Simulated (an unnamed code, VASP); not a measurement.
**CdSe: VASP and the unnamed code over several settings**

```
CELL_PARAMETERS angstrom
0.00000 2.81529 2.81529
2.81529 0.00000 2.81529
2.81529 2.81529 0.00000
ATOMIC_POSITIONS crystal
Cd 0.00000 0.00000 0.00000
Se 0.50000 0.50000 0.50000
```

Measurements of this composition are mostly on another form, of space group No. 186.

Single points on this cell with VASP 6.6.1 and the unnamed code. Each row is one pair of runs. Alike in all rows: spin: off; k mesh: 8 × 8 × 8; smearing: fermi-dirac, width 0.05 eV.

| level | VASP's potentials, cutoff | unnamed code's potentials, cutoff | gap on the k mesh at the Fermi level (eV), VASP | gap on the k mesh at the Fermi level (eV), the unnamed code | pressure (GPa), VASP | pressure (GPa), the unnamed code |
| --- | --- | --- | --- | --- | --- | --- |
| LDA | VASP PAW LDA potentials, release 64 (Cd, Se), 520 eV | unnamed-code PAW, 420 eV | none | none | -2.0 | -2.5 |
| PBEsol | VASP PAW PBE potentials, release 64 (Cd, Se), 520 eV | unnamed-code PAW, 420 eV | none | none | 0.4 | -0.1 |
| r2SCAN | VASP PAW PBE potentials, release 64 (Cd, Se), 520 eV | unnamed-code PAW, 500 eV | none | none | 2.6 | 2.2 |

Pressure (GPa): the two programs differ by at most 0.55.

A gap of «none» marks a metal or a gap that the smearing closes.

Caveats: the PAW data sets were made with another functional, which shifts forces and pressure a little (VASP); the PAW data sets come from PBE, with cores solved anew for the run's functional, which leaves a small shift of forces and pressure (unnamed code).

Wall times: LDA single point in the unnamed code, 0.65 s on 2 threads. Between them, the runs used 1 to 2 threads of various Intel Xeon processors. The times give a sense of scale, and aren't a controlled comparison. The hosts were shared, so the times are rough. The unnamed code was a development build.
